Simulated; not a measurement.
Crystal: Mo.

```
Mo
1.0
    -1.58381    1.58381    1.58381
     1.58381   -1.58381    1.58381
     1.58381    1.58381   -1.58381
Mo
1
Cartesian
  0.0000 0.0000 0.0000
```

Base run:

| Property | Result |
| --- | --- |
| Program | unnamed code |
| Functional | PBE |
| Potentials or basis | all-electron LAPW, scalar-relativistic |
| Cutoff | 249 eV (chosen from the basis error) |
| Basis error allowed | 0.001 eV/atom |
| k mesh | 12 × 12 × 12 |
| Occupations | fermi-dirac, width 0.05 eV |
| Spin | no spin polarisation |

Its results: pressure -1.9 GPa.

Problem. After a change of settings the same cell gave: pressure -4.5 GPa. Which change was it?
A. functional from PBE to LDA
B. functional from PBE to PBEsol
C. functional from PBE to r2SCAN

Solution. C.

Timing: 4 timed runs behind this needed 16 to 20 s of wall time each, on one thread of Intel Xeon at 2.5 GHz (Skylake/Cascade Lake). The hosts were shared, and the program was a development build.
